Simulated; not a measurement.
Runs of the program on EuO. Symmetry: Fm-3m, No. 225, cubic system. Conventional cell: a = 5.144 Å, b = 5.144 Å, c = 5.144 Å, α = 90.00°, β = 90.00°, γ = 90.00°. Eu (site symmetry m-3m) is surrounded by 6 O at 2.57 Å. O (site symmetry m-3m) has 6 Eu at 2.57 Å as nearest neighbours.

| task | level | spin | cell | points for each segment of the path | gap on the mesh (eV) | pressure (GPa) | moment (μB) | relaxed volume (Å³/atom) |
| --- | --- | --- | --- | --- | --- | --- | --- | --- |
| band structure | PBEsol | non-collinear, ferromagnetic start, SOC | as given | 14 | none | -9.6 | (b) | - |
| relaxation of cell and atoms | revPBE | collinear, ferromagnetic start | relaxed | - | - | 0.0 | 6.98 | 16.71 |
| band structure | rPW86-PBE | collinear, ferromagnetic start | as given | 14 | none | -0.7 | (c) | - |
| relaxation of cell and atoms | LDA | collinear, ferromagnetic start | relaxed | - | - | 0.0 | (a) | 14.72 |

Alike in all rows: potentials or basis built-in PAW; k mesh 9 × 9 × 9; cutoff (eV) 420; smearing fermi-dirac 0.05 eV.

Q: Estimate the missing entries.

A: (a) 6.81; (b) 6.90; (c) 6.96.

Caveats: a cell with one magnetic atom can't hold antiferromagnetic order, which such compounds often take; without U or exact exchange the f levels are misplaced, which can close gaps and shift moments and volumes; the PAW data sets come from PBE, with cores solved anew for the run's functional, which leaves a small shift of forces and pressure; spin-orbit coupling is left out, which moves the levels of the heavy elements (some runs); the plane-wave basis is chosen anew once the cell has moved, so the energies of steps on either side of that aren't comparable (some runs); the thresholds are loose for stress (some runs); the volume moved by -13 % from the deposited cell, more than functionals usually miss (some runs).

A k mesh can miss the band edges, and rows without SOC leave out spin-orbit coupling on Eu.

A gap of «none» marks a metal or a gap under the smearing width.

Runs at the PBE level aren't shown here.

Wall time of the runs with 2 atoms in the input: rPW86-PBE band structure, 4.2 s; revPBE cell relaxation, 7.3 s; LDA cell relaxation, 7.8 s; PBEsol band structure with spin-orbit coupling, 32 s. They ran on 2 threads of Arm Neoverse V2. Launch command: `dft run input.yaml --threads 2 --pin off --max-ram 5120MiB --backend cpu --events-out ev --progress --plain --runs-dir out`. This isn't a like-for-like benchmark. The hosts were shared, and the program was a development build.
